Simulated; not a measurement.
A plane-wave DFT run (scalar-relativistic PAW potentials unless the input names others): input and command.

```yaml
crystal:
  lattice:
    - [8.8774019, 0.0, 0.0]
    - [0.0, 3.0919008, 0.0]
    - [0.0, 0.0, 3.38523429]
  atoms:
    - { symbol: Sn, position: [0.1185767382, 0.25, 0.1101694999] }
    - { symbol: Sn, position: [0.3814232618, 0.75, 0.6101694999] }
    - { symbol: Sn, position: [0.6185767382, 0.25, 0.3898305001] }
    - { symbol: Sn, position: [0.8814232618, 0.75, 0.8898305001] }
    - { symbol: S, position: [0.8533462424, 0.25, 0.4747534667] }
    - { symbol: S, position: [0.6466537576, 0.75, 0.9747534667] }
    - { symbol: S, position: [0.3533462424, 0.25, 0.0252465333] }
    - { symbol: S, position: [0.1466537576, 0.75, 0.5252465333] }
basis:
  ecutwfc: 420
kpoints:
  mp_grid: { grid: [4, 8, 6] }
hamiltonian:
  xc: pbesol
scf:
  occupations: { method: gaussian, width: 0.05 }
  max_iter: 80
output:
  forces: true
  eigenvalues: true
  stress: true
```

```bash
dft run input.yaml --threads 2 --pin off --max-ram 5120MiB --backend cpu --events-out ev --progress --plain --runs-dir out
```

Abridged log:
```
Basis set: ecut = 420 eV, 1825 PW (Γ), exchange–correlation on 120×48×48 points (8 copies of the dense FFT grid, shifted against one another)
Bands: 48, of which v1, the nominal top of the filled ones, is band 40 counted from 1 (39 counted from 0)
Symmetry: 8 space group operations
k-points: 60 of 192
SCF iter   1: F=—  HF=-27311.241967 eV  |F-HF|=—  |Δ(HF+E_count)|=         —  Δρ=1.04e-2  dr2=1.51e-1  ethr=1.77e-3  ⟨swp⟩=10.8  Hψ=16663  notcnv=0  defer=8
SCF iter   2: F=—  HF=-27311.189033 eV  |F-HF|=—  |Δ(HF+E_count)|=   5.29e-2  Δρ=5.32e-3  dr2=2.31e-2  ethr=1.89e-4  ⟨swp⟩=2.9  Hψ=4415  notcnv=0  defer=164
SCF iter   3: F=—  HF=-27311.185522 eV  |F-HF|=—  |Δ(HF+E_count)|=   3.51e-3  Δρ=1.30e-3  dr2=9.68e-4  ethr=2.89e-5  ⟨swp⟩=2.1  Hψ=3809  notcnv=0  defer=164
SCF iter   4: F=—  HF=-27311.185381 eV  |F-HF|=—  |Δ(HF+E_count)|=   1.41e-4  Δρ=1.90e-4  dr2=2.40e-5  ethr=1.21e-6  ⟨swp⟩=2.9  Hψ=5204  notcnv=0  defer=164
SCF iter   5: F=—  HF=-27311.185430 eV  |F-HF|=—  |Δ(HF+E_count)|=   4.84e-5  Δρ=4.73e-5  dr2=1.17e-6  ethr=3.00e-8  ⟨swp⟩=2.0  Hψ=5132  notcnv=0  defer=164
SCF iter   6: F=-27311.185430 eV  HF=-27311.185430 eV  |F-HF|=2.01e-8  |Δ(HF+E_count)|=   5.75e-8  Δρ=9.64e-6  dr2=4.65e-8  ethr=1.25e-10  ⟨swp⟩=12.7  Hψ=15508  notcnv=0
SCF 1 converged in 6 iterations: F = -27311.185430 eV  dr2 = 4.65e-8
SCF converged after 6 iterations
Free energy (F): -27311.185430 eV
Harris-Foulkes:  -27311.185430 eV  (|F-HF|=2.01e-8)
Internal energy: -27311.184115 eV  (E = F + TS)
E sigma→0 (E₀):  -27311.184772 eV
Entropy (-TS):   -0.001315 eV (-0.164 meV/atom)
Fermi energy:    23.302376 eV
--- Forces (eV/Å), atoms counted from 1 ---
  atom   1  Sn    -7.02705366     0.00000000    -5.78337661
  atom   2  Sn     7.02705366     0.00000000    -5.78337661
  atom   3  Sn    -7.02705366     0.00000000     5.78337661
  atom   4  Sn     7.02705366     0.00000000     5.78337661
  atom   5  S      5.24659049     0.00000000    -5.56708267
  atom   6  S     -5.24659049     0.00000000    -5.56708267
  atom   7  S      5.24659049     0.00000000     5.56708267
  atom   8  S     -5.24659049     0.00000000     5.56708267
--- Stress (GPa, compression-positive) ---
      201.144928       0.000000       0.000000
        0.000000     210.039668       0.000000
        0.000000       0.000000     192.967964
  P = ⅓ Tr σ = 201.3842 GPa (2013.842 kbar)
```

The run was meant for a cell not far from equilibrium. What should be changed?

The fault is a lattice far too small (lattice vectors times 0.800). Setting it back cures it. The run converged all the same, with an energy at zero smearing 3.9 eV/atom above the reference's, pressure 201.38 GPa, largest force 9.101 eV/Å, no gap on the mesh, so convergence alone doesn't show that an input is right. A reference run of the cell with lattice vectors 11.0968 0.0000 0.0000; 0.0000 3.8649 0.0000; 0.0000 0.0000 4.2315 Å and the atoms in their places converged with pressure 2.13 GPa, largest force 0.140 eV/Å, gap on the mesh 0.33 eV.

The run took 3.2 s on 2 threads of AMD EPYC 9R45 96-Core Processor (Zen 5), with other jobs on the host, peak memory 0.53 GiB.